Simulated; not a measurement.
## SiO2: single point with PBE

Crystal: SiO2.

```xyz
9
Lattice="4.9166 0.0000 0.0000 -2.4583 4.2579 0.0000 0.0000 0.0000 5.4316" Properties=species:S:1:pos:R:3 pbc="T T T"
Si    2.3049    0.0000    3.6211
Si    1.3058    2.2618    0.0000
Si   -1.1524    1.9961    1.8105
O     3.2409    0.6154    2.4561
O     2.7632    2.4989    0.6455
O     1.3708    1.1435    4.2666
O     0.3049    1.7589    1.1650
O     0.7826    3.6424    4.7861
O    -1.0875    3.1144    2.9756
```

The cell comes from a database or a generator and needn't be the stable form of this composition.

```json
{"Program": "unnamed code", "Task": "single point", "Functional": "PBE", "Potentials or basis": "built-in PAW", "Cutoff": "800 eV", "Density cutoff": "3200 eV", "k mesh": "6 × 6 × 5", "Occupations": "fermi-dirac, width 0.05 eV", "Spin": "no spin polarisation"}
```

```
Pressure               : 5.6 GPa
Largest force          : 0.283 eV/Å
Band gap on the k mesh : 5.95 eV, indirect (least direct gap 6.25 eV)
```

Forces on the atoms (eV/Å):
```
Si   0.051  0.000  0.000
Si  -0.025 -0.044  0.000
Si  -0.025  0.044  0.000
O    0.133 -0.205 -0.144
O    0.111  0.218 -0.144
O   -0.244 -0.013 -0.144
O    0.111 -0.218  0.144
O    0.133  0.205  0.144
O   -0.244  0.013  0.144
```

Stress tensor (GPa, compression positive):
```
5.62 0.00 0.00
0.00 5.62 0.00
0.00 0.00 5.43
```

Levels at points of the mesh, in eV from the valence-band top:
| k point | band 21 | band 22 | band 23 | band 24 | band 25 | band 26 | band 27 | band 28 |
| --- | --- | --- | --- | --- | --- | --- | --- | --- |
| (0.00, 0.00, 0.00) | -1.00 | -0.68 | -0.30 | -0.30 | 5.95 | 9.29 | 9.29 | 9.73 |
| (0.00, -0.50, 0.00) | -1.01 | -0.76 | -0.27 | -0.03 | 8.21 | 8.96 | 9.65 | 9.71 |

Wall time 4.2 s on 4 threads of Arm Neoverse V2, on a shared host, peak memory 0.62 GiB.

Caveat: odd divisions of the mesh miss points on the zone boundary, where band edges often lie, so the gap on the mesh can be too wide. A k mesh can miss the band edges.
